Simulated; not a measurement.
The system is TaSeS.

```
CELL_PARAMETERS angstrom
3.43333 0.00000 0.00000
-1.71666 2.97335 0.00000
0.00000 0.00000 6.39995
ATOMIC_POSITIONS crystal
Ta 0.00000 0.00000 0.01060
Se 0.66667 0.33333 0.74391
S 0.33333 0.66667 0.24549
```

The cell comes from a database or a generator and needn't be the stable form of this composition.

Base run:

- Program: an electronic-structure code
- Functional: LDA
- Potentials or basis: built-in PAW
- Cutoff: 420 eV (not typed: the program's choice for these potentials)
- k mesh: 9 × 9 × 4
- Occupations: fermi-dirac, width 0.05 eV
- Spin: no spin polarisation

Its results: band gap on the k mesh none (metal or under the smearing width); pressure -6.9 GPa; largest force 0.626 eV/Å.

The run is repeated on the same cell with these changes: functional from LDA to r2SCAN; cutoff from 420 eV (not typed: the program's choice for these potentials) to 500 eV (not typed: the program's choice for these potentials). What comes out?

Band gap on the k mesh none (metal or under the smearing width); pressure -1.8 GPa; largest force 0.489 eV/Å.

Caveats: spin-orbit coupling is left out, which moves the levels of the heavy elements; the PAW data sets come from PBE, with cores solved anew for the run's functional, which leaves a small shift of forces and pressure.

Wall times with 3 atoms in the input: LDA band structure, 16 s; r2SCAN band structure, 26 s. They ran on 2 threads of Intel Xeon at 2.5 GHz (Skylake/Cascade Lake). Launch command: `dft run input.yaml --threads 2 --pin off --max-ram 5632MiB --backend cpu --events-out ev --progress --plain --runs-dir out`. This isn't a like-for-like benchmark. The hosts were shared, so the times are rough. The program was a development build.
